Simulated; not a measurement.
A plane-wave DFT run (scalar-relativistic PAW potentials unless the input names others): input and command.

```yaml
crystal:
  lattice:
    - [2.9817903431, 0.0, 0.0]
    - [-1.4908951716, 2.5059818651, 0.0]
    - [0.0, 0.0, 2.6797873418]
  atoms:
    - { symbol: Mg, position: [0.0, 0.0, 0.0] }
    - { symbol: O, position: [0.3333333333, 0.6666666667, 0.5] }
basis:
  ecutwfc: 420
kpoints:
  mp_grid: { grid: [12, 12, 8] }
hamiltonian:
  xc: pbe
scf:
  occupations: { method: fixed }
  max_iter: 80
output:
  forces: true
  eigenvalues: true
  stress: true
```

```bash
dft run input.yaml --threads 1 --pin off --max-ram 2560MiB --backend cpu --events-out ev --progress --plain --runs-dir out
```

Abridged log:
```
Basis set: ecut = 420 eV, 393 PW (Γ), exchange–correlation on 40×40×36 points (8 copies of the dense FFT grid, shifted against one another)
Bands: 12, of which v1, the nominal top of the filled ones, is band 8 counted from 1 (7 counted from 0)
Symmetry: 4 space group operations
k-points: 215 of 1152 (time reversal used)
SCF iter   1: F=—  HF=-2493.456097 eV  |F-HF|=—  |Δ(HF+E_count)|=         —  Δρ=1.88e-3  dr2=6.07e-4  ethr=1.77e-3  ⟨swp⟩=4.3  Hψ=13585  notcnv=0  defer=367
SCF iter   2: F=—  HF=-2493.456072 eV  |F-HF|=—  |Δ(HF+E_count)|=   2.52e-5  Δρ=1.10e-3  dr2=1.13e-4  ethr=3.79e-6  ⟨swp⟩=2.8  Hψ=6180  notcnv=0  defer=430
SCF iter   3: F=—  HF=-2493.456108 eV  |F-HF|=—  |Δ(HF+E_count)|=   3.63e-5  Δρ=4.34e-4  dr2=1.64e-5  ethr=7.08e-7  ⟨swp⟩=2.0  Hψ=3642  notcnv=0  defer=430
SCF iter   4: F=—  HF=-2493.456147 eV  |F-HF|=—  |Δ(HF+E_count)|=   3.89e-5  Δρ=1.16e-4  dr2=1.17e-6  ethr=1.03e-7  ⟨swp⟩=2.1  Hψ=3782  notcnv=0  defer=401
SCF iter   5: F=-2493.456149 eV  HF=-2493.456149 eV  |F-HF|=3.72e-8  |Δ(HF+E_count)|=   2.03e-6  Δρ=2.26e-5  dr2=5.97e-8  ethr=7.32e-9  ⟨swp⟩=2.6  Hψ=3808  notcnv=0  defer=430
SCF iter   6: F=-2493.456149 eV  HF=-2493.456149 eV  |F-HF|=5.28e-9  |Δ(HF+E_count)|=   7.01e-8  Δρ=6.55e-6  dr2=5.92e-9  ethr=3.73e-10  ⟨swp⟩=4.2  Hψ=12347  notcnv=0
SCF 1 converged in 6 iterations: F = -2493.456149 eV  dr2 = 5.92e-9
SCF converged after 6 iterations
Free energy (F): -2493.456149 eV
Harris-Foulkes:  -2493.456149 eV  (|F-HF|=5.28e-9)
Internal energy: -2493.456149 eV  (E = F + TS)
E sigma→0 (E₀):  -2493.456149 eV
Fermi energy:    7.925217 eV
--- Forces (eV/Å), atoms counted from 1 ---
  atom   1  Mg     0.00000000    -0.00600885     0.00000000
  atom   2  O      0.00000000     0.00600587     0.00000000
--- Stress (GPa, compression-positive) ---
       -3.290635       0.000000       0.000000
        0.000000       3.499253       0.000000
        0.000000       0.000000       0.040579
  P = ⅓ Tr σ = 0.0831 GPa (0.831 kbar)
```

One setting here is unusual or wrong in general: fixed occupations typed without regard to the gap (scf.occupations: {"method": "gaussian", "width": 0.05} → {"method": "fixed"}). For this cell it did little harm to the result: the run converged in 6 SCF iterations (reference: 6) with an energy at zero smearing within 0.01 meV/atom of the reference's, pressure 0.08 GPa, largest force 0.006 eV/Å, gap on the mesh 3.02 eV. A reference run from the same start on usual settings converged with pressure 0.08 GPa, largest force 0.006 eV/Å, gap on the mesh 3.02 eV.

Time: 2.2 s on 1 thread of Intel(R) Xeon(R) 6975P-C (Granite Rapids) (shared host), peak memory 0.38 GiB.